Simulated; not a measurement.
ZrPbO3: the effect of functional

The system is ZrPbO3.

```
CELL_PARAMETERS angstrom
4.20893 0.00000 0.00000
0.00000 4.20893 0.00000
0.00000 0.00000 4.20893
ATOMIC_POSITIONS crystal
Pb 0.50000 0.50000 0.50000
Zr 0.00000 0.00000 0.00000
O 0.00000 0.50000 0.00000
O 0.00000 0.00000 0.50000
O 0.50000 0.00000 0.00000
```

The cell is a database's computed one.

Alike in all runs:

* Program: an electronic-structure code
* Task: band structure
* Potentials or basis: all-electron LAPW, scalar-relativistic
* Basis error allowed: 0.002 eV/atom
* k mesh: 6 × 6 × 6
* Occupations: fermi-dirac, width 0.05 eV
* Spin: no spin polarisation

```tsv
functional	cutoff	gap on the mesh (eV)	pressure (GPa)
LDA	316 eV (chosen from the basis error)	2.17	-11.2
PBEsol	317 eV (chosen from the basis error)	2.19	-7.4
r2SCAN	317 eV (chosen from the basis error)	?	?
```

Q: What does the run with functional r2SCAN give?

A: gap on the mesh 2.73 eV; pressure -5.6 GPa.

Caveats: spin-orbit coupling is left out, which as a rule narrows the gap of such compounds by several tenths of an eV.

Wall-clock times with 5 atoms in the input: LDA band structure, 8.5 s; PBEsol band structure, 8.5 s; r2SCAN band structure, 11 s. They ran on 4 threads of Intel Xeon Platinum 8488C (Sapphire Rapids). The times give a sense of scale, and aren't a controlled comparison. The hosts were shared, and the program was a development build.
